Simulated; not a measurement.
## Trial inputs on FeAgO$_{2}$

The reference input for the program (plane-wave DFT with PAW):

```yaml
crystal:
  lattice:
    - [1.5195504753, 0.877312876, 6.19667]
    - [-1.5195504753, 0.877312876, 6.19667]
    - [0.0, -1.7546257519, 6.19667]
  atoms:
    - { symbol: Fe, position: [0.5, 0.5, 0.5], spin: 4.0 }
    - { symbol: Ag, position: [0.0, 0.0, 0.0] }
    - { symbol: O, position: [0.1112, 0.1112, 0.1112] }
    - { symbol: O, position: [0.8888, 0.8888, 0.8888] }
basis:
  ecutwfc: 420
kpoints:
  mp_grid: { grid: [6, 6, 6] }
hamiltonian:
  xc: pbe
scf:
  occupations: { method: gaussian, width: 0.1 }
  lower_state_search: "off"
output:
  forces: true
  stress: true
  eigenvalues: true
  populations: true
magnetization:
  spin_polarized: true
```

Command:

```bash
dft run input.yaml --threads 1 --pin off --max-ram 1331MiB --backend cpu --events-out ev --progress --plain --runs-dir out
```

The run converges in 15 SCF iterations on 32 irreducible k-points: pressure 3.24 GPa, largest force 0.034 eV/Å, no gap, cell moment 4.57 μB.

The inputs are trials, many of them unsound on purpose. Their numbers show the effect of the settings and aren't properties of the material. Each trial's input is given as a difference from the reference's; energies are extrapolated to zero smearing where there is one, and pressure is positive in compression.

Trial 1:

```diff
 crystal:
   atoms:
-    - { symbol: Fe, position: [0.5, 0.5, 0.5], spin: 4.0 }
+    - { symbol: Fe, position: [0.5, 0.5, 0.5], spin: 3.96 }
-    - { symbol: O, position: [0.1112, 0.1112, 0.1112] }
-    - { symbol: O, position: [0.8888, 0.8888, 0.8888] }
+    - { symbol: O, position: [0.1112, 0.1112, 0.1112], spin: 0.29 }
+    - { symbol: O, position: [0.8888, 0.8888, 0.8888], spin: 0.29 }
 basis:
-  ecutwfc: 420
+  ecutwfc: 300
 scf:
-  occupations: { method: gaussian, width: 0.1 }
+  occupations: { method: cold, width: 0.0055 }
```

What does the program give?

The run converges in 20 SCF iterations on 32 irreducible k-points: energy 356 meV per atom above the reference, pressure 3.77 GPa, largest force 0.057 eV/Å, no gap, cell moment 4.64 μB. It warns that the cutoff lies under the recommended one, 420 eV for these potentials; that the state wasn't tested for a lower one.

Trial 2:

```diff
 crystal:
   atoms:
-    - { symbol: Fe, position: [0.5, 0.5, 0.5], spin: 4.0 }
+    - { symbol: Fe, position: [0.5, 0.5, 0.5], spin: 3.96 }
-    - { symbol: O, position: [0.1112, 0.1112, 0.1112] }
-    - { symbol: O, position: [0.8888, 0.8888, 0.8888] }
+    - { symbol: O, position: [0.1112, 0.1112, 0.1112], spin: 0.29 }
+    - { symbol: O, position: [0.8888, 0.8888, 0.8888], spin: 0.29 }
 basis:
-  ecutwfc: 420
+  ecutwfc: 190
 kpoints:
-  mp_grid: { grid: [6, 6, 6] }
+  mp_grid: { grid: [3, 3, 3], shift: [0.25, 0.25, 0.25] }
```

What happens?

The run converges in 22 SCF iterations on 10 irreducible k-points: energy 12.63 eV per atom above the reference, pressure 12.13 GPa (unreliable at so low a cutoff), largest force 1.077 eV/Å (unreliable too), no gap, cell moment 2.31 μB. It warns that the cutoff lies under the recommended one, 420 eV for these potentials.

Trial 3:

```diff
 crystal:
   atoms:
-    - { symbol: Fe, position: [0.5, 0.5, 0.5], spin: 4.0 }
+    - { symbol: Fe, position: [0.5, 0.5, 0.5], spin: 3.96 }
-    - { symbol: O, position: [0.1112, 0.1112, 0.1112] }
-    - { symbol: O, position: [0.8888, 0.8888, 0.8888] }
+    - { symbol: O, position: [0.1112, 0.1112, 0.1112], spin: 0.29 }
+    - { symbol: O, position: [0.8888, 0.8888, 0.8888], spin: 0.29 }
 basis:
-  ecutwfc: 420
+  ecutwfc: 550
 kpoints:
-  mp_grid: { grid: [6, 6, 6] }
+  mp_grid: { kspacing: 1.1 }
 hamiltonian:
+  hubbard: { sites: [{ species: Fe, l: d, u_eff: 3.1 }] }
+  dispersion: none
```

How does this run end?

The run converges in 15 SCF iterations on 6 irreducible k-points: pressure 5.36 GPa, largest force 0.157 eV/Å, gap on the sampled k-points 0.92 eV (the reference is a metal, so it comes from the sampling or the changed settings), cell moment 5.00 μB. Under a U the state reached may not be the lowest.

Trial 4:

```diff
 crystal:
   atoms:
-    - { symbol: Fe, position: [0.5, 0.5, 0.5], spin: 4.0 }
+    - { symbol: Fe, position: [0.5, 0.5, 0.5], spin: 3.96 }
-    - { symbol: O, position: [0.1112, 0.1112, 0.1112] }
-    - { symbol: O, position: [0.8888, 0.8888, 0.8888] }
+    - { symbol: O, position: [0.1112, 0.1112, 0.1112], spin: 0.29 }
+    - { symbol: O, position: [0.8888, 0.8888, 0.8888], spin: 0.29 }
 kpoints:
-  mp_grid: { grid: [6, 6, 6] }
+  mp_grid: { grid: [1, 7, 1] }
 scf:
+  mixing: { ndim: 2 }
+  max_iter: 72
```

What happens?

The run converges in 56 SCF iterations on 4 irreducible k-points: energy 14.0 meV per atom below the reference, pressure -14.83 GPa, largest force 2.247 eV/Å, cell moment 1.00 μB. It warns that the mesh lowers the symmetry.

Trial 5:

```diff
 crystal:
   atoms:
-    - { symbol: Fe, position: [0.5, 0.5, 0.5], spin: 4.0 }
+    - { symbol: Fe, position: [0.5, 0.5, 0.5], spin: 3.96 }
-    - { symbol: O, position: [0.1112, 0.1112, 0.1112] }
-    - { symbol: O, position: [0.8888, 0.8888, 0.8888] }
+    - { symbol: O, position: [0.1112, 0.1112, 0.1112], spin: 0.29 }
+    - { symbol: O, position: [0.8888, 0.8888, 0.8888], spin: 0.29 }
 basis:
-  ecutwfc: 420
+  ecutwfc: "30 Ry"
```

How does this run end?

The run converges in 17 SCF iterations on 32 irreducible k-points: energy 2.18 meV per atom above the reference, pressure 3.24 GPa, largest force 0.033 eV/Å, no gap, cell moment 4.57 μB. It warns that the cutoff lies under the recommended one, 420 eV for these potentials.

Trial 6:

```diff
 crystal:
   lattice:
-    - [1.5195504753, 0.877312876, 6.19667]
-    - [-1.5195504753, 0.877312876, 6.19667]
-    - [0.0, -1.7546257519, 6.19667]
+    - [1.715942094, 0.9906996299, 6.9975476749]
+    - [-1.715942094, 0.9906996299, 6.9975476749]
+    - [0.0, -1.9813992597, 6.9975476749]
   atoms:
-    - { symbol: Fe, position: [0.5, 0.5, 0.5], spin: 4.0 }
+    - { symbol: Fe, position: [0.5, 0.5, 0.5], spin: 3.96 }
-    - { symbol: O, position: [0.1112, 0.1112, 0.1112] }
-    - { symbol: O, position: [0.8888, 0.8888, 0.8888] }
+    - { symbol: O, position: [0.1112, 0.1112, 0.1112], spin: 0.29 }
+    - { symbol: O, position: [0.8888, 0.8888, 0.8888], spin: 0.29 }
 basis:
-  ecutwfc: 420
+  ecutwfc: "9 Ha"
 hamiltonian:
-  xc: pbe
+  xc: tpss
 scf:
-  occupations: { method: gaussian, width: 0.1 }
+  occupations: { method: cold, width: "0.01 Ry" }
+  n_extra_bands: 1
+  max_iter: 80
+  convergence: { dr2_threshold: "1e-10 eV" }
```

What happens?

The program refuses the input:

```text
Error: YAML parse error: error: line 16 column 7: hamiltonian.xc: unknown variant `tpss`, expected one of `lda`, `lda-pw`, `pw92`, `pbe`, `pbesol`, `rpbe`, `revpbe`, `blyp`, `pbe0`, `revpbe0`, `b3lyp`, `b3lyp5`, `hse06`, `wpbeh`, `hiss`, `lc_wpbe`, `cam_b3lyp`, `hf`, `r2scan` …
```

Next try, with these keys changed back:

```diff
 hamiltonian:
-  xc: tpss
+  xc: pbe
```

The program refuses the input:

```text
Error: inconsistent input (scf.n_extra_bands): n_bands = 25 cannot host the net starting moment |Σ_I m_I| = 4.5400 μB: with N_el = 47 the majority spin channel must hold (N_el + |M|)/2 = 25.7700 electrons at no more than one per band — at least 26 bands (25 bands cap the reachable moment at 2·n_bands − N_el = 3.0000 μB) …
```

Next try, with these keys changed back:

```diff
 scf:
-  n_extra_bands: 1
```

The run converges in 30 SCF iterations on 32 irreducible k-points: energy 2.70 eV per atom above the reference, pressure -17.75 GPa (unreliable at so low a cutoff), largest force 0.594 eV/Å (unreliable too), gap on the sampled k-points 0.36 eV (the reference is a metal, so it comes from the sampling or the changed settings), cell moment 5.00 μB. It warns that the cutoff lies under the recommended one, 420 eV for these potentials; that the state wasn't tested for a lower one.

Trial 7:

```diff
 crystal:
   atoms:
-    - { symbol: Fe, position: [0.5, 0.5, 0.5], spin: 4.0 }
+    - { symbol: Fe, position: [0.5, 0.5, 0.5], spin: 3.96 }
-    - { symbol: O, position: [0.1112, 0.1112, 0.1112] }
-    - { symbol: O, position: [0.8888, 0.8888, 0.8888] }
+    - { symbol: O, position: [0.1112, 0.1112, 0.1112], spin: 0.29 }
+    - { symbol: O, position: [0.8888, 0.8888, 0.8888], spin: 0.29 }
 kpoints:
-  mp_grid: { grid: [6, 6, 6] }
+  mp_grid: { grid: [3, 3, 3] }
 hamiltonian:
-  xc: pbe
+  xc: revpbe
+  hubbard:
+    sites: [{ species: Fe, l: d, u: 8.1, j: 0.54 }]
+    projectors: ortho-atomic
```

What does the program give?

The run converges in 14 SCF iterations on 6 irreducible k-points: pressure 11.08 GPa, largest force 0.263 eV/Å, gap on the sampled k-points 1.40 eV (the reference is a metal, so it comes from the sampling or the changed settings), cell moment 5.00 μB. Forces of revPBE on these PAW sets can be off by 10 %.

Trial 8:

```diff
 crystal:
   atoms:
-    - { symbol: Fe, position: [0.5, 0.5, 0.5], spin: 4.0 }
+    - { symbol: Fe, position: [0.5, 0.5, 0.5], spin: 3.96 }
-    - { symbol: O, position: [0.1112, 0.1112, 0.1112] }
-    - { symbol: O, position: [0.8888, 0.8888, 0.8888] }
+    - { symbol: O, position: [0.1112, 0.1112, 0.1112], spin: 0.29 }
+    - { symbol: O, position: [0.8888, 0.8888, 0.8888], spin: 0.29 }
 kpoints:
-  mp_grid: { grid: [6, 6, 6] }
+  mp_grid: { grid: [3, 3, 3] }
 scf:
-  occupations: { method: gaussian, width: 0.1 }
+  occupations: { method: tetrahedron_uncorrected }
```

What happens?

The run converges in 26 SCF iterations on 6 irreducible k-points: energy 15.5 meV per atom below the reference, pressure -5.48 GPa, largest force 0.752 eV/Å, no gap, cell moment 2.95 μB. It warns that the printed bands weren't solved further after the SCF.

Wall times with 4 atoms in the input, where recorded: revPBE+U single point, 4.8 s; PBE+U single point, 9.5 s; PBE single point (7 runs), 4.1 to 21 s each. They ran on one thread (processor not recorded). This isn't a like-for-like benchmark. The program was a development build.
